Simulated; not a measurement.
LuHg: convergence with ecutfock ratio

Input of the first run (ecutfock ratio 1); the others differ in this setting and in those tied to it:

The input input.yaml:

```yaml
crystal:
  lattice:
    - [3.607, 0.0, 0.0]
    - [0.0, 3.607, 0.0]
    - [0.0, 0.0, 3.607]
  atoms:
    - { symbol: Hg, position: [0.0, 0.0, 0.0] }
    - { symbol: Lu, position: [0.5, 0.5, 0.5] }
hamiltonian:
  xc: hse06
  pseudopotentials: { kind: paw }
kpoints:
  mp_grid: { grid: [4, 4, 4] }
scf:
  occupations: { method: gaussian, width: 0.1 }
  exx: { ecutfock_ratio: 1 }
output:
  forces: true
  stress: true
  eigenvalues: true
```

Potentials or basis: built-in PAW.

The run is started by

```bash
$ dft run input.yaml --threads 2 --pin off --max-ram 5632MiB --backend cpu --events-out ev --progress --plain --runs-dir out
```

Hardware: 2 threads of Arm Neoverse V2 (shared host).

Question: The values tried are 1, 2, 3, 4, loosest first. From which on does the energy stay within 1 meV/atom of the tightest run that finished?

Answer: From 2 on.

| ecutfock ratio | energy less the tightest run, at zero smearing (meV/atom) | SCF cycles | CPU time (s) | peak memory (GiB) |
| --- | --- | --- | --- | --- |
| 1 | 51.94 | 22 | 19 | 0.66 |
| 2 | 0.04 | 22 | 22 | 0.81 |
| 3 | 0.00 | 22 | 23 | 0.82 |
| 4 | 0.00 | 22 | 23 | 0.86 |

The tightest run that finished is the yardstick and may itself not be fully converged.

Caveat, for the tightest run too: the k mesh is coarse (spacing up to 0.44 Å⁻¹), so the values aren't converged, least of all with exact exchange. The run has no spin-orbit coupling, so splittings on Hg, Lu are missing.
